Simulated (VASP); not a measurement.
Runs of VASP 6.6.1 on TiNi. The structure is monoclinic, space group P2_1/m (No. 11). Conventional cell: a = 2.884 Å, b = 4.106 Å, c = 4.667 Å, α = 90.00°, β = 97.94°, γ = 90.00°. Ti (site symmetry m) has 7 Ni at 2.51 to 2.62 Å and 2 Ti at 2.88 Å as nearest neighbours. Around Ni (site symmetry m) lie 7 Ti at 2.51 to 2.62 Å and 4 Ni at 2.61 to 2.88 Å. 

```tsv
level	potentials or basis	k mesh	cutoff (eV)	gap on the mesh (eV)	pressure (GPa)	moment (μB)	largest force (eV/Å)
r2SCAN	VASP PAW PBE potentials, release 64 (Ti_sv, Ni)	11 × 8 × 7	520	none	-2.8	0.00	0.14
PBEsol	VASP PAW PBE potentials, release 64 (Ti_sv, Ni)	16 × 11 × 10	520	none	-5.9	0.00	0.13
PBEsol	VASP PAW PBE potentials, release 64 (Ti, Ni)	11 × 8 × 7	500	none	-6.6	0.00	0.13
PBEsol	VASP PAW PBE potentials, release 64 (Ti_sv, Ni)	11 × 8 × 7	700	none	-5.9	0.00	0.13
PBEsol	VASP PAW PBE potentials, release 64 (Ti_sv, Ni_pv)	11 × 8 × 7	600	none	(a)	0.00	0.14
```

Alike in all rows: task electric field gradients; spin collinear, ferromagnetic start; cell as given; smearing fermi-dirac 0.05 eV.

Problem. Estimate the missing entries.

Solution. (a) -6.4.

Caveats: the PAW data sets were made with another functional, which shifts forces and pressure a little.

A gap of «none» marks a metal or a gap under the smearing width.

The runs don't all hold the same shells in valence.

Run times: 5 timed runs behind this (inputs of 4 atoms) took 7.1 to 35 min of wall time each (median 20 min), on one MPI rank of Intel Xeon Platinum 8259CL (Skylake/Cascade Lake). Launch command: `mpirun -np 1 vasp_std > vasp.out`. The hosts were shared, so the times are rough.
